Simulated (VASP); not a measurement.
Sn2Ir:

```
Sn Ir
1.0
     0.00000    3.18352    3.18352
     3.18352    0.00000    3.18352
     3.18352    3.18352    0.00000
Sn Ir
2 1
Direct
  0.75000 0.75000 0.75000
  0.25000 0.25000 0.25000
  0.00000 0.00000 0.00000
```

The cell comes from a database or a generator and needn't be the stable form of this composition.

```yaml
Program: VASP 6.6.1
Task: relaxation of cell and atoms
Functional: PBE
Potentials_or_basis: VASP PAW PBE potentials, release 64 (Sn_d, Ir)
Cutoff: 600 eV
k_mesh: 12 × 12 × 12
Occupations: gaussian, width 0.1 eV
Spin: no spin polarisation
```

At the start: pressure 3.8 GPa; volume 21.51 Å³/atom.

How do energy, volume and symmetry change on relaxing?

Over 3 steps the energy falls by 8.1 meV/atom and the volume is 22.22 Å³/atom (+3.3 %); space group Fm-3m (No. 225, to 0.05 Å).

Step by step:
```tsv
step	energy change (eV)	largest force (eV/Å)	pressure (GPa)	volume (Å³)
1	0.0000	0.0000	3.83	64.53
2	0.0133	0.0000	-4.12	69.45
3	-0.0244	0.0000	-0.02	66.66
```

Final structure:
```yaml
crystal:
  lattice:
    - [0.00000, 3.21813, 3.21813]
    - [3.21813, 0.00000, 3.21813]
    - [3.21813, 3.21813, 0.00000]
  atoms:
    - { symbol: Sn, position: [0.75000, 0.75000, 0.75000] }
    - { symbol: Sn, position: [0.25000, 0.25000, 0.25000] }
    - { symbol: Ir, position: [0.00000, 0.00000, 0.00000] }
```

Cost: the PBE cell relaxation behind this (3 atoms in its input) took 2.6 min (wall time) on one MPI rank of Intel Xeon 6975P-C (Granite Rapids). Command: `mpirun -np 1 vasp_std > vasp.out`. The host was shared, so the time is rough.
